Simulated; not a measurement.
**N vacancy in AlGa3N4**

Computed with an electronic-structure code, DFT PBE, scalar-relativistic, plane waves, PAW. (420 eV cutoff, 2×2×2 k-mesh, shifted by half a step, Gaussian smearing of 0.01 eV, collinear spin in charge 0, +2 alone)

Host crystal, relaxed:

```cif
data_structure
_symmetry_space_group_name_H-M 'P 1'
_symmetry_Int_Tables_number 1
_cell_length_a 5.1936
_cell_length_b 3.1954
_cell_length_c 5.5322
_cell_angle_alpha 90.000
_cell_angle_beta 90.042
_cell_angle_gamma 90.000
_cell_volume 91.81
loop_
_atom_site_label
_atom_site_type_symbol
_atom_site_fract_x
_atom_site_fract_y
_atom_site_fract_z
_atom_site_occupancy
Al1 Al 0.00052 0.50000 0.66731 1
Ga1 Ga 0.49913 0.50000 0.33519 1
Ga2 Ga 0.49919 0.00000 0.83130 1
Ga3 Ga 0.99981 0.00000 0.16623 1
N1 N 0.11931 0.50000 0.34120 1
N2 N 0.11699 0.00000 0.82531 1
N3 N 0.62019 0.00000 0.16616 1
N4 N 0.63246 0.50000 0.66731 1
```

Supercell of 32 atoms, rows in host cell vectors: 1 0 1; 1 0 -1; -1 2 0. Atoms relax at the host's cell, keeping the symmetry that the supercell leaves at the site. The cell is small, so energies carry finite-size errors of tenths of an eV. The host's Kohn–Sham gap is 2.21 eV. Atoms are taken from and returned to the elements' standard states. Charged cells are corrected for image charges with the computed static dielectric tensor (mean 10.3) and aligned with the host's potential at far atoms (alignment terms reach 1.10 eV; the program doubts the alignment in some charges, where it is up to 1.10 eV). No band-filling term is added, and the Fermi level counts from the host's valence band top.

Defect: N vacancy set at (0.119, 0.500, 0.341) of the host cell. Before relaxation its nearest neighbours are 1 Al at 1.91 Å, 3 Ga at 1.97 Å.

| charge | E_f at the valence band top (eV) | over the neutral state (eV) | moment (μB) | largest move (Å) | atoms near the site |
| --- | --- | --- | --- | --- | --- |
| +3 | 2.19 | -1.81 | 0.00 | 0.42 | 1 Al at 2.33 Å, 2 Ga at 2.35 Å, 1 Ga at 2.39 Å |
| +2 | 1.92 | -2.07 | 1.00 | 0.24 | 2 Ga at 2.14 Å, 1 Al at 2.15 Å, 1 Ga at 2.18 Å |
| +1 | 1.69 | -2.31 | 0.00 | 0.13 | 3 Ga at 1.96 Å, 1 Al at 2.04 Å |
| 0 | 4.00 | 0.00 | 1.00 | 0.14 | 3 Ga at 1.90 Å, 1 Al at 1.94 Å |
| -1 | 6.49 | 2.49 | 0.00 | 0.28 | 1 Ga at 1.81 Å, 2 Ga at 1.86 Å, 1 Al at 1.87 Å, 1 N at 2.99 Å |

Among the charges computed the stable one is +1 at the valence band top and stays so across the gap. Without the alignment that the program doubts, the level (+1/0) would lie at 2.05 eV, inside the gap, so these runs don't decide whether the defect changes charge there. Other sites of the defect weren't tried.

Time and hardware: 9 of the runs behind this needed 1.9 to 55 s of wall time each (median 12 s), on 1 to 4 threads of AMD EPYC 7B13 (Zen 3) or AMD EPYC 9R45 (Zen 5), where recorded. Among them: PBE single point (32 atoms), 6.3 s on 4 threads; PBE relaxation (5 runs, 31 atoms), 12 to 55 s each on 4 threads. Launch command of the longest: `dft run input.yaml --threads 4 --pin off --max-ram 10240MiB --backend cpu --events-out ev --progress --plain --runs-dir out`. Each time covers all that its run computed. Some machines were shared, so the times are rough. The program was a development build.
